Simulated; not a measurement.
All numbers below come from DFT PBEsol, scalar-relativistic, plane waves, PAW.

Plane waves to 420 eV, a k mesh through Γ of 10×10×10 on the computed 4-atom cell and Gaussian smearing (0.10 eV); no spin polarisation.

Structure with the computed forces (eV/Å) in the last three columns:

```xyz
4
Lattice="3.9505 -0.0438 0.0194 -0.0438 3.9125 0.0785 0.0194 0.0785 4.0046" Properties=species:S:1:pos:R:3:forces:R:3 pbc="T T T" pressure_GPa=-3.06
Al    0.0261    2.0052    2.0582   -0.3930   -0.0190    0.0870
Al    1.9729    0.0038    1.9269    0.1990   -0.4020    0.6070
Al    1.9197    1.8207    0.0950    0.3310    0.7000   -0.6550
Cu    0.0074    0.1174    0.0223   -0.1370   -0.2790   -0.0390
```

Stress tensor (GPa, compression positive):

```
-3.46  1.06 -0.06
 1.06 -1.30 -1.62
-0.06 -1.62 -4.41
```

The PBEsol single point behind this (4 atoms in its input) needed 31 s of wall time on one thread (processor not recorded). The program was a development build.
